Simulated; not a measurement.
Calculated field gradients at the nuclei for Ti3Zn2O8

The cell is a Materials Project structure (computed, not necessarily an observed phase), atoms as given.

Space group C2/m (No. 12); a = 10.4981, b = 5.9912, c = 5.0170 Å, β = 112.45°.

| site | Wyckoff | site symmetry | x | y | z |
| --- | --- | --- | --- | --- | --- |
| Ti1 | 2c | 2/m | 0.0000 | 0.0000 | 0.5000 |
| Ti2 | 4g | 2 | 0.5000 | 0.2330 | 0.0000 |
| Zn | 4i | m | 0.7150 | 0.0000 | 0.6519 |
| O6 | 4i | m | 0.3947 | 0.0000 | 0.0733 |
| O8 | 4i | m | 0.8923 | 0.0000 | 0.0785 |
| O10 | 8j | 1 | 0.6140 | 0.7270 | 0.4100 |

One atom of each set is listed; the run and its k-mesh use a cell of 13 atoms with edges of 6.04, 6.04, 5.02 Å.

All values are calculated (DFT, PBE, plane waves and PAW, scalar-relativistic, 420 eV cutoff, Γ-centred 5×5×5 k-points, Fermi–Dirac smearing 0.02 eV), not measured.

V_zz is the principal component of the electric field gradient with the largest magnitude, η = (V_xx − V_yy)/V_zz and C_Q = eQV_zz/h. ν_Q = 3|C_Q|/[2I(2I − 1)].

⁴⁷Ti: I = 5/2, Q = 302.0 mb; ⁶⁷Zn: I = 5/2, Q = 122.0 mb; O-17: I = 5/2, Q = -25.58 mb. Nuclear quadrupole moments: year-2017 set (Pyykkö).

| site | atoms | first shell | C_Q (MHz) | η | ν_Q (MHz) |
| --- | --- | --- | --- | --- | --- |
| Ti1 | 1 | 6 O at 1.97–1.98 Å | -12.5 | 0.94 | 1.87 |
| Ti2 | 2 | 6 O at 1.90–2.08 Å | 19.3 | 0.56 | 2.90 |
| Zn | 2 | 6 O at 2.07–2.37 Å | 3.06 | 0.48 | 0.459 |
| O6 | 2 | 2 Ti at 1.90 Å, 1 Zn at 2.11 Å | -2.00 | 0.48 | 0.300 |
| O8 | 2 | 3 Ti at 1.98–2.08 Å, 1 Zn at 2.24 Å | 1.28 | 0.75 | 0.192 |
| O10 | 4 | 2 Ti at 1.96–1.97 Å, 2 Zn at 2.07–2.37 Å | -1.91 | 0.36 | 0.286 |

At O6 V_zz points along its one bond to Zn (within 8°).

Where η is near 1 the sign of V_zz means little.

Timing: the run behind this (13 atoms in its input) took 36 s of wall time on one thread of Arm Neoverse V1. Command: `dft run input.yaml --threads 1 --pin off --max-ram 2560MiB --backend cpu --events-out ev --progress --plain --runs-dir out`. The host was shared, so the time is rough. The program was a development build.
